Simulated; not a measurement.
# Ge under changes of volume

One of the cells (39.048 Å³/atom); the others are scaled copies at fixed shape and fractional positions:

```xyz
4
Lattice="4.0504 0.0000 0.0000 -2.0252 3.5078 0.0000 0.0000 0.0000 10.9934" Properties=species:S:1:pos:R:3 pbc="T T T"
Ge    2.0252    1.1693    4.5606
Ge    0.0000    2.3385   10.0573
Ge    0.0000    0.0000    5.2488
Ge    0.0000    0.0000   10.7455
```

This isn't the form of Ge at room conditions, which is diamond.

```yaml
Program: an electronic-structure code
Functional: r2SCAN
Potentials_or_basis: all-electron LAPW, scalar-relativistic
Cutoff: 295 eV (chosen from the basis error)
Basis_error_allowed: 0.002 eV/atom
k_mesh: 8 × 8 × 3
Occupations: fermi-dirac, width 0.05 eV
Spin: no spin polarisation
```

| volume (Å³/atom) | energy over the lowest point (meV/atom) | pressure (GPa) | gap on the mesh (eV) | largest force (eV/Å) |
| --- | --- | --- | --- | --- |
| 36.705 | 0.00 | 0.1 | 0.75 | 0.112 |
| 37.486 | 1.06 | -0.6 | 0.74 | 0.169 |
| 38.267 | 5.54 | -1.2 | 0.73 | 0.220 |
| 39.048 | 12.98 | -1.8 | 0.72 | 0.266 |
| 39.829 | 23.01 | -2.3 | 0.71 | 0.307 |
| 40.610 | 35.39 | -2.7 | 0.70 | 0.343 |
| 41.391 | ? | ? | ? | ? |

Q: What does the run at 41.391 Å³/atom give?

A: Energy over the lowest point 49.72 meV/atom; pressure -3.1 GPa; gap on the mesh 0.70 eV; largest force 0.377 eV/Å.

Worked out: A Birch-Murnaghan fit of order 3 (a polynomial in V^(-2/3)) to the other rows has its minimum at 36.86 Å³/atom with B0 = V·E''(V) = 36 GPa and B' = 5.0 at fixed shape and positions, which overstates the stiffness. It gives 49.77 meV/atom at 41.391 Å³/atom, against the run's 49.72, and -dE/dV = -3.1 GPa, against -3.1. A straight line through the other rows of the gap, of slope -0.495 eV per unit of ln V, extrapolates to 0.69 eV, against the run's 0.70.

Energies are extrapolated to zero smearing.

Caveats: an odd mesh through Γ misses points on the zone boundary, where band edges often lie. Spin-orbit coupling on Ge is left out.

Timing: 7 timed runs behind this (r2SCAN single point; inputs of 4 atoms) took 41 to 47 s of wall time each (median 41 s), on 2 threads of Arm Neoverse V2. Launch command: `dft run input.yaml --threads 2 --pin off --max-ram 8192MiB --backend cpu --events-out ev --progress --plain --runs-dir out`. The hosts were shared, and the program was a development build.
